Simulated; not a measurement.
# ZnIn₂S₄ — quadrupolar parameters

The cell is a Materials Project structure (computed, not necessarily an observed phase), atoms as given.

```yaml
crystal:
  lattice:
    - [3.92909, 0.00000, 0.00000]
    - [-1.96455, 3.40269, 0.00000]
    - [0.00000, 0.00000, 28.20689]
  atoms:
    - { symbol: Zn, position: [0.33333, 0.66667, 0.53640] }
    - { symbol: Zn, position: [0.66667, 0.33333, 0.46360] }
    - { symbol: In, position: [0.33333, 0.66667, 0.12452] }
    - { symbol: In, position: [0.66667, 0.33333, 0.87548] }
    - { symbol: In, position: [0.00000, 0.00000, 0.73229] }
    - { symbol: In, position: [0.00000, 0.00000, 0.26771] }
    - { symbol: S, position: [0.66667, 0.33333, 0.55537] }
    - { symbol: S, position: [0.33333, 0.66667, 0.20998] }
    - { symbol: S, position: [0.66667, 0.33333, 0.08390] }
    - { symbol: S, position: [0.33333, 0.66667, 0.91610] }
    - { symbol: S, position: [0.66667, 0.33333, 0.79002] }
    - { symbol: S, position: [0.66667, 0.33333, 0.31037] }
    - { symbol: S, position: [0.33333, 0.66667, 0.44463] }
    - { symbol: S, position: [0.33333, 0.66667, 0.68963] }
```

Atom numbers follow the list; atoms alike are taken as one site, whose name carries the number of the first.

Method: Kohn–Sham DFT, r2SCAN, plane waves and PAW, scalar-relativistic, 500 eV cutoff, Γ-centred 8×8×1 k-points, Fermi–Dirac smearing 0.02 eV.

C_Q = eQV_zz/h, which is 24.18 MHz for Q = 1 b and V_zz = 10²¹ V/m²; η = (V_xx − V_yy)/V_zz. Directions are in the Cartesian axes of the cell vectors above, for the atom listed; none is given where the gradient is under 0.02 or η is above 0.95.

**Question.** What field gradients does the calculation give at each kind of site?

**Answer.** 

| site | first atom | first shell | V_zz (10²¹ V/m²) | η | direction of V_zz (x, y, z) |
| --- | --- | --- | --- | --- | --- |
| Zn | 1 | 4 S at 2.33–2.59 Å | 4.61 | 0.00 | 0.00 0.00 1.00 |
| In3 | 3 | 4 S at 2.41–2.54 Å | -10.12 | 0.00 | 0.00 0.00 1.00 |
| In5 | 5 | 6 S at 2.57–2.79 Å | 8.19 | 0.00 | 0.00 0.00 1.00 |
| S7 | 7 | 4 Zn at 2.33–2.59 Å | -4.12 | 0.00 | 0.00 0.00 1.00 |
| S8 | 8 | 4 In at 2.41–2.79 Å | 11.99 | 0.00 | 0.00 0.00 1.00 |
| S9 | 9 | 3 In at 2.54 Å | -5.63 | 0.00 | 0.00 0.00 1.00 |
| S12 | 12 | 3 In at 2.57 Å | -5.91 | 0.00 | 0.00 0.00 1.00 |

An axis of threefold or higher order runs through Zn, In3, In5, S7, S8 and S9 and others, so V_zz lies along it and η is zero.

Without spin–orbit coupling (the program notes it for In) the gradients can shift by some per cent, and by up to a factor of two, as the program warns. With these PAW files V_zz is typically within 2 to 3 % of all-electron values, but misses above 10 % occur on Zn.

The run took 38 s of wall time (38 s of CPU time) and 1.6 GiB at its peak, on 1 thread of Intel Xeon 6975P-C (Granite Rapids) (x86_64; 44 cores open to the job, memory cap 2.5 GiB, no GPU), a shared host with a load of 0.5 a core.
